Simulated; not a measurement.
The system is TiNi.

```
CELL_PARAMETERS angstrom
2.98807 0.00000 0.00000
0.00000 2.98807 0.00000
0.00000 0.00000 2.98807
ATOMIC_POSITIONS crystal
Ni 0.00000 0.00000 0.00000
Ti 0.50000 0.50000 0.50000
```

The cell comes from a database or a generator and needn't be the stable form of this composition.

Base run:

```yaml
Program: an electronic-structure code
Functional: LDA
Potentials_or_basis: all-electron LAPW, scalar-relativistic
Cutoff: 279 eV (chosen from the basis error)
Basis_error_allowed: 0.001 eV/atom
k_mesh: 9 × 9 × 9
Occupations: fermi-dirac, width 0.05 eV
Spin: collinear spin, ferromagnetic start
Starting_moments: "[1.0, 1.0] μB"
```

Its results: pressure -8.8 GPa; net moment 0.00 μB per cell.

Task: The run is repeated on the same cell with these changes: functional from LDA to PBEsol. What comes out?

Result: Pressure -3.1 GPa; net moment 0.00 μB per cell.

PBEsol binds less tightly than LDA, so the same cell stands under more pressure.

Caveats: the starting moments weren't kept.

Wall-clock times with 2 atoms in the input: LDA band structure, 11 s; PBEsol band structure, 14 s. They ran on 2 threads of Arm Neoverse V2. Each time covers all that its run computed. The hosts were shared with other jobs. The program was a development build.
